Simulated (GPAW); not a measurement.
# AlN (P6_3mc) in GPAW: notebook

One crystal, AlN, is run at these levels: r2SCAN+D3(BJ), PBE+D3; tasks: relaxation of cell and atoms.

Everything below comes from runs of GPAW 26.7.0. Logs are shortened: lines on timing, memory, paths and dates and some standing lists are left out, and cuts for length are marked. The log counts tension as positive stress, the text compression.

## (1) Starting point

Symmetry: P6_3mc, No. 186, hexagonal system. The conventional cell has a = 3.113 Å, b = 3.113 Å, c = 4.981 Å, α = 90.00°, β = 90.00°, γ = 120.00°. Around Al (site symmetry 3m) lie 4 N at 1.89 Å. N (site symmetry 3m) is surrounded by 4 Al at 1.89 Å.

## (2) Relaxation of cell and atoms, r2SCAN+D3(BJ), target pressure 20 GPa, at which the enthalpy is minimised

run.py

```python
from ase.calculators.mixing import SumCalculator
from ase.filters import FrechetCellFilter
from ase.io import read, write
from ase.optimize import BFGS
from ase.units import GPa
from dftd3.ase import DFTD3
from gpaw import GPAW, PW

atoms = read('AlN.xyz')

calc = GPAW(mode=PW(800),
            xc='MGGA_X_R2SCAN+MGGA_C_R2SCAN',
            kpts={'size': (7, 7, 4), 'gamma': True},
            occupations={'name': 'fermi-dirac', 'width': 0.05},
            nbands=18,
            convergence={'density': 1e-05, 'energy': 1e-05},
            maxiter=150,
            txt='gpaw.txt')
atoms.calc = SumCalculator([calc, DFTD3(method='r2scan', damping='d3bj')])
opt = BFGS(FrechetCellFilter(atoms, scalar_pressure=20 * GPa), trajectory='relax.traj', logfile='-')
done = opt.run(fmax=0.02, steps=100)
calc.write('gs.gpw')
write('result.traj', atoms)
print('Converged:', done)
print('Cell:', atoms.cell.cellpar().round(4))
print('Volume:', round(atoms.get_volume(), 4))
print(atoms.get_scaled_positions().round(5))
```

AlN.xyz

```xyz
4
Lattice="3.1130000000 0.0000000000 0.0000000000 -1.5565000000 2.6959370820 0.0000000000 0.0000000000 0.0000000000 4.9810000000" Properties=species:S:1:pos:R:3 pbc="T T T"
Al     1.5565000002      0.8986456939      2.4905000000
Al    -0.0000000002      1.7972913881      0.0000000000
N      1.5565000002      0.8986456939      4.3832800000
N     -0.0000000002      1.7972913881      1.8927800000
```

Potentials or basis: GPAW PAW data sets (gpaw-data 1.2.1), pw.

Started as:

```bash
$ OMP_NUM_THREADS=1 python run.py
```

gpaw.txt:

```text
__  _  _
 | _ |_)|_||  |
 |__||  | ||/\| - 26.7.0

Input parameters:
  mode=PW(ecut=800.0),
  convergence={'density': 1e-05, 'energy': 1e-05},
  kpts=MonkhorstPack(size=(7, 7, 4), gamma=True),
  maxiter=150,
  nbands=18,
  occupations=Occupations(name='fermi-dirac', width=0.05),
  xc=XC(name='MGGA_X_R2SCAN+MGGA_C_R2SCAN')

Diagonalizing LCAO Hamiltonian
Converting LCAO to pw mode

           N

           Al
        N

        Al

Atoms  # Å, Bohr magnetons
|   | symbol |         x |        y |        z |    initial magnetic moments |
|---|--------|-----------|----------|----------|-----------------------------|
| 0 |     Al |  1.556500 | 0.898646 | 2.490500 | ( 0.0000,  0.0000,  0.0000) |
| 1 |     Al | -0.000000 | 1.797291 | 0.000000 | ( 0.0000,  0.0000,  0.0000) |
| 2 |      N |  1.556500 | 0.898646 | 4.383280 | ( 0.0000,  0.0000,  0.0000) |
| 3 |      N | -0.000000 | 1.797291 | 1.892780 | ( 0.0000,  0.0000,  0.0000) |

Unit cell  # Å
| periodic |         x |        y |        z |  lengths |     angles |
|----------|-----------|----------|----------|----------|------------|
|      yes |  3.113000 | 0.000000 | 0.000000 | 3.113000 |  90.000000 |
|      yes | -1.556500 | 2.695937 | 0.000000 | 3.113000 |  90.000000 |
|      yes |  0.000000 | 0.000000 | 4.981000 | 4.981000 | 120.000000 |

Number of symmetries: 6
Symmetry operations  # r_c * U_cc + t_c -> r_c
|   | kind |            matrix            |
|---|------|------------------------------|
| 0 |  σ   |  1, 1, 0,  0,-1, 0,  0, 0, 1 |
| 1 |  E   |  1, 0, 0,  0, 1, 0,  0, 0, 1 |
| 2 |  C3  |  0, 1, 0, -1,-1, 0,  0, 0, 1 |
| 3 |  σ   |  0,-1, 0, -1, 0, 0,  0, 0, 1 |
| 4 |  σ   | -1, 0, 0,  1, 1, 0,  0, 0, 1 |
| 5 |  C3  | -1,-1, 0,  1, 0, 0,  0, 0, 1 |

BZ-sampling:
  Number of BZ points: 196
  Number of IBZ points: 28

  Monkhorst-Pack size: [7, 7, 4]
  Monkhorst-Pack shift: [0.0, 0.0, 0.125]

K-points  # in reciprocal-cell coordinates
|     |                                coordinates |     weight |
|-----|--------------------------------------------|------------|
|   0 | (  0.00000000,   0.00000000,   0.00000000) | 0.00510204 |
|   1 | (  0.00000000,   0.00000000,   0.25000000) | 0.01020408 |
|   2 | (  0.00000000,   0.00000000,   0.50000000) | 0.00510204 |
|   3 | (  0.14285714,   0.00000000,  -0.25000000) | 0.03061224 |
|   4 | (  0.14285714,   0.00000000,   0.00000000) | 0.03061224 |
|   5 | (  0.14285714,   0.00000000,   0.25000000) | 0.03061224 |
|   6 | (  0.14285714,   0.00000000,   0.50000000) | 0.03061224 |
|   7 | (  0.28571429,  -0.14285714,   0.00000000) | 0.03061224 |
|   8 | (  0.28571429,  -0.14285714,   0.25000000) | 0.06122449 |
|   9 | (  0.28571429,  -0.14285714,   0.50000000) | 0.03061224 |
| ... |                                            |            |
|  27 | (  0.42857143,   0.42857143,   0.50000000) | 0.03061224 |

Plane wave coefficients: 2177
Cutoff: 800.0 eV

Spin-components: 1 (collinear spins)
Bands:           18
Projectors:      20
Spin-degeneracy: 2
Datatype:        complex128
[... 131 lines left out ...]
Fermi level: 6.834
Eigenvalues  # (at kpt = [0.000, 0.000, 0.000])
| band index |      eig [eV] | occ [0-2] |
|------------|---------------|-----------|
|          0 |       -10.063 |     2.000 |
|          1 |        -7.947 |     2.000 |
|          2 |        -0.159 |     2.000 |
|          3 |         5.012 |     2.000 |
|          4 |         5.012 |     2.000 |
|          5 |         5.684 |     2.000 |
[... 8 lines left out ...]
|         14 |        20.052 |     0.000 |
|         15 |        20.054 |     0.000 |
|        ... |               |           |
|         17 |        21.863 |     0.000 |

Gap: 4.945 eV
Transition (v -> c):
  (s=0, k=0, n=7, [0.00, 0.00, 0.00]) -> (s=0, k=0, n=8, [0.00, 0.00, 0.00])
No difference between direct/indirect transitions

Stress tensor  # eV/Ang^3
|        x |        y |         z |
|----------|----------|-----------|
| 0.005666 | 0.000000 |  0.000000 |
| 0.000000 | 0.005666 |  0.000000 |
| 0.000000 | 0.000000 | -0.005248 |

Forces  # eV/Ang
|        x |       y |        z |
|----------|---------|----------|
|  0.00000 | 0.00000 | -0.12217 |  # Al   0
| -0.00000 | 0.00000 | -0.12301 |  # Al   1
| -0.00000 | 0.00000 |  0.12942 |  # N    2
|  0.00000 | 0.00000 |  0.12736 |  # N    3

Interpolating wave functions to new cell

           N

           Al
        N

        Al

Atoms  # Å, Bohr magnetons
|   | symbol |         x |        y |         z |    initial magnetic moments |
|---|--------|-----------|----------|-----------|-----------------------------|
| 0 |     Al |  1.548233 | 0.893873 |  2.476536 | ( 0.0000,  0.0000,  0.0000) |
| 1 |     Al | -0.000000 | 1.787745 | -0.001751 | ( 0.0000,  0.0000,  0.0000) |
| 2 |      N |  1.548233 | 0.893873 |  4.363608 | ( 0.0000,  0.0000,  0.0000) |
| 3 |      N | -0.000000 | 1.787745 |  1.885303 | ( 0.0000,  0.0000,  0.0000) |

Unit cell  # Å
| periodic |         x |         y |         z |  lengths |     angles |
|----------|-----------|-----------|-----------|----------|------------|
|      yes |  3.096466 | -0.000000 | -0.000000 | 3.096466 |  90.000000 |
|      yes | -1.548233 |  2.681618 | -0.000000 | 3.096466 |  90.000000 |
|      yes | -0.000000 | -0.000000 |  4.956552 | 4.956552 | 120.000000 |

Number of symmetries: 6
Symmetry operations  # r_c * U_cc + t_c -> r_c
|   | kind |            matrix            |
|---|------|------------------------------|
| 0 |  σ   |  1, 1, 0,  0,-1, 0,  0, 0, 1 |
| 1 |  E   |  1, 0, 0,  0, 1, 0,  0, 0, 1 |
| 2 |  C3  |  0, 1, 0, -1,-1, 0,  0, 0, 1 |
| 3 |  σ   |  0,-1, 0, -1, 0, 0,  0, 0, 1 |
| 4 |  σ   | -1, 0, 0,  1, 1, 0,  0, 0, 1 |
| 5 |  C3  | -1,-1, 0,  1, 0, 0,  0, 0, 1 |

BZ-sampling:
  Number of BZ points: 196
  Number of IBZ points: 28

  Monkhorst-Pack size: [7, 7, 4]
  Monkhorst-Pack shift: [0.0, 0.0, 0.125]
[... 1857 lines left out ...]
Fermi level: 8.998
Eigenvalues  # (at kpt = [0.000, 0.000, 0.000])
| band index |      eig [eV] | occ [0-2] |
|------------|---------------|-----------|
|          0 |        -9.738 |     2.000 |
|          1 |        -7.302 |     2.000 |
|          2 |         0.345 |     2.000 |
|          3 |         5.815 |     2.000 |
|          4 |         5.815 |     2.000 |
|          5 |         6.527 |     2.000 |
[... 8 lines left out ...]
|         14 |        21.829 |     0.000 |
|         15 |        21.953 |     0.000 |
|        ... |               |           |
|         17 |        22.924 |     0.000 |

Gap: 5.750 eV
Transition (v -> c):
  (s=0, k=0, n=7, [0.00, 0.00, 0.00]) -> (s=0, k=0, n=8, [0.00, 0.00, 0.00])
No difference between direct/indirect transitions

Stress tensor  # eV/Ang^3
|         x |         y |         z |
|-----------|-----------|-----------|
| -0.139727 | -0.000000 |  0.000000 |
| -0.000000 | -0.139727 |  0.000000 |
|  0.000000 |  0.000000 | -0.141405 |

Forces  # eV/Ang
|       x |        y |        z |
|---------|----------|----------|
| 0.00000 |  0.00000 | -0.02365 |  # Al   0
| 0.00000 | -0.00000 | -0.02415 |  # Al   1
| 0.00000 |  0.00000 |  0.02255 |  # N    2
| 0.00000 |  0.00000 |  0.02141 |  # N    3

Interpolating wave functions to new cell

           N

           Al
        N

        Al

Atoms  # Å, Bohr magnetons
|   | symbol |         x |        y |         z |    initial magnetic moments |
|---|--------|-----------|----------|-----------|-----------------------------|
| 0 |     Al |  1.513227 | 0.873662 |  2.397431 | ( 0.0000,  0.0000,  0.0000) |
| 1 |     Al | -0.000000 | 1.747324 | -0.009113 | ( 0.0000,  0.0000,  0.0000) |
| 2 |      N |  1.513227 | 0.873662 |  4.244403 | ( 0.0000,  0.0000,  0.0000) |
| 3 |      N | -0.000000 | 1.747324 |  1.837865 | ( 0.0000,  0.0000,  0.0000) |

Unit cell  # Å
| periodic |         x |         y |         z |  lengths |     angles |
|----------|-----------|-----------|-----------|----------|------------|
|      yes |  3.026454 | -0.000000 | -0.000000 | 3.026454 |  90.000000 |
|      yes | -1.513227 |  2.620986 | -0.000000 | 3.026454 |  90.000000 |
|      yes | -0.000000 | -0.000000 |  4.813101 | 4.813101 | 120.000000 |

Number of symmetries: 6
Symmetry operations  # r_c * U_cc + t_c -> r_c
|   | kind |            matrix            |
|---|------|------------------------------|
| 0 |  σ   |  1, 1, 0,  0,-1, 0,  0, 0, 1 |
| 1 |  E   |  1, 0, 0,  0, 1, 0,  0, 0, 1 |
| 2 |  C3  |  0, 1, 0, -1,-1, 0,  0, 0, 1 |
| 3 |  σ   |  0,-1, 0, -1, 0, 0,  0, 0, 1 |
| 4 |  σ   | -1, 0, 0,  1, 1, 0,  0, 0, 1 |
| 5 |  C3  | -1,-1, 0,  1, 0, 0,  0, 0, 1 |

BZ-sampling:
  Number of BZ points: 196
  Number of IBZ points: 28

  Monkhorst-Pack size: [7, 7, 4]
  Monkhorst-Pack shift: [0.0, 0.0, 0.125]
[... 160 lines left out ...]
Eigenvalues  # (at kpt = [0.000, 0.000, 0.000])
| band index |      eig [eV] | occ [0-2] |
|------------|---------------|-----------|
|          0 |        -9.739 |     2.000 |
|          1 |        -7.302 |     2.000 |
|          2 |         0.345 |     2.000 |
|          3 |         5.808 |     2.000 |
|          4 |         5.808 |     2.000 |
|          5 |         6.522 |     2.000 |
[... 8 lines left out ...]
|         14 |        21.818 |     0.000 |
|         15 |        21.950 |     0.000 |
|        ... |               |           |
|         17 |        22.917 |     0.000 |

Gap: 5.741 eV
Transition (v -> c):
  (s=0, k=0, n=7, [0.00, 0.00, 0.00]) -> (s=0, k=0, n=8, [0.00, 0.00, 0.00])
No difference between direct/indirect transitions

Stress tensor  # eV/Ang^3
|         x |         y |         z |
|-----------|-----------|-----------|
| -0.139433 | -0.000000 | -0.000000 |
| -0.000000 | -0.139433 |  0.000000 |
| -0.000000 |  0.000000 | -0.140097 |

Forces  # eV/Ang
|        x |        y |        z |
|----------|----------|----------|
|  0.00000 |  0.00000 | -0.00481 |  # Al   0
|  0.00000 |  0.00000 | -0.00501 |  # Al   1
| -0.00000 | -0.00000 |  0.00350 |  # N    2
|  0.00000 |  0.00000 |  0.00306 |  # N    3

# Writing to gs.gpw (mode='')
```

Wall time 6.6 min (1 thread of Intel Xeon Platinum 8375C at 2.90GHz (Ice Lake), shared host); peak memory 0.58 GiB.

Results:

```
Free energy                                            : -38.4876 eV
Relaxed volume                                         : 9.54 Å³/atom
Relaxed cell                                           : a = 3.026 Å, b = 3.026 Å, c = 4.813 Å, α = 90.00°, β = 90.00°, γ = 120.00°
Space group after relaxing (to 0.05 Å)                 : P6_3mc (No. 186)
Energy change on relaxing (the enthalpy is what falls) : +49.0 meV/atom
Ionic steps                                            : 10
Pressure after relaxing                                : 20.0 GPa
Largest force after relaxing                           : 0.005 eV/Å
Band gap on the k mesh                                 : 5.74 eV, direct
Dispersion energy per atom                             : -0.138 eV
```

Forces on the atoms (eV/Å):
```
Al   0.000  0.000 -0.005
Al   0.000  0.000 -0.005
N    0.000  0.000  0.004
N    0.000  0.000  0.003
```

Step by step:
| step | energy change (eV) | largest force (eV/Å) | pressure (GPa) | volume (Å³) |
| --- | --- | --- | --- | --- |
| 1 | 0.0000 | 0.1296 | -2.28 | 41.80 |
| 2 | -0.0008 | 0.0862 | 1.03 | 41.16 |
| 3 | 0.2222 | 0.1264 | 21.54 | 38.00 |
| 4 | 0.1910 | 0.0476 | 19.79 | 38.23 |
| 5 | 0.1910 | 0.0069 | 19.80 | 38.23 |
| 6 | 0.1942 | 0.0336 | 20.00 | 38.20 |
| 7 | 0.1958 | 0.0428 | 20.08 | 38.19 |
| 8 | 0.1983 | 0.0440 | 20.20 | 38.16 |
| 9 | 0.1977 | 0.0242 | 20.13 | 38.17 |
| 10 | 0.1961 | 0.0051 | 20.03 | 38.18 |

Final structure:
```
Al N
1.0
     3.02645    0.00000    0.00000
    -1.51323    2.62099    0.00000
     0.00000    0.00000    4.81310
Al N
2 2
Cartesian
  1.5132 0.8737 2.3974
  0.0000 1.7473 -0.0091
  1.5132 0.8737 4.2444
  0.0000 1.7473 1.8379
```

Caveat: the real-space grid changes only in steps as the cell moves; the PAW data sets were made with another functional, which shifts forces and pressure a little; an odd mesh through Γ misses points on the zone boundary, where band edges often lie.

(Continued in part 2 of 2.)
